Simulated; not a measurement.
Runs of the program on Ni3Se2. The structure is trigonal, space group R32 (No. 155). Conventional cell: a = 6.030 Å, b = 6.030 Å, c = 7.260 Å, α = 90.00°, β = 90.00°, γ = 120.00°. Se (site symmetry 3) is surrounded by 6 Ni at 2.36 to 2.38 Å. Around Ni (site symmetry 2) lie 4 Se at 2.36 to 2.38 Å and 4 Ni at 2.57 to 2.61 Å.

| spin | fixed moment (μB) | k mesh | gap on the mesh (eV) | pressure (GPa) | moment (μB) | largest force (eV/Å) |
| --- | --- | --- | --- | --- | --- | --- |
| collinear, program default start | 0.0 | 5 × 5 × 5 | - | 1.8 | 0.00 | 0.52 |
| non-collinear, random start | - | 5 × 5 × 5 | none | 1.8 | 0.00 | 0.52 |
| off | - | 6 × 6 × 6 | none | 1.7 | - | 0.50 |
| collinear, ferromagnetic start | 3.0 | 5 × 5 × 5 | - | 7.1 | 3.00 | 1.11 |
| collinear, ferromagnetic start | 1.5 | 5 × 5 × 5 | - | 3.5 | 1.50 | 0.62 |
| collinear, ferrimagnetic start | - | 6 × 6 × 6 | none | 1.7 | 0.00 | 0.50 |
| collinear, ferromagnetic start | - | 6 × 6 × 6 | none | 1.7 | 0.00 | 0.50 |
| collinear, ferromagnetic start | 0.8 | 5 × 5 × 5 | - | 2.3 | 0.80 | 0.54 |
| collinear, antiferromagnetic start | - | 6 × 6 × 6 | none | 1.7 | 0.00 | 0.50 |
| collinear, ferromagnetic start | 3.8 | 5 × 5 × 5 | - | 9.8 | 3.80 | 1.43 |
| collinear, ferromagnetic start | 6.0 | 5 × 5 × 5 | - | 19.0 | 6.00 | (a) |
| collinear, ferromagnetic start | 4.5 | 5 × 5 × 5 | - | (c) | 4.50 | (b) |

Alike in all rows: task single point; level PBE; potentials or basis built-in PAW; cell as given; cutoff (eV) 420; smearing fermi-dirac 0.05 eV.

Q: Estimate the missing entries.

A: (a) 1.72; (b) 1.56; (c) 12.2.

Caveats: the cell's inner coordinates are idealised or old, which leaves forces on the atoms; the total moment is fixed, so each spin has its own Fermi level (some runs); the thresholds are loose for stress (some runs); the starting moments weren't kept (some runs).

A k mesh can miss the band edges, and the runs leave out spin-orbit coupling on Se.

A gap of «none» marks a metal or a gap under the smearing width.

Run times: 12 timed runs behind this (PBE single point; inputs of 5 atoms) took 5.3 s to 4.6 min of wall time each (median 14 s), on 2 threads of Arm Neoverse V2. Launch command: `dft run input.yaml --threads 2 --pin off --max-ram 5632MiB --backend cpu --events-out ev --progress --plain --runs-dir out`. The hosts were shared, so the times are rough. The program was a development build.
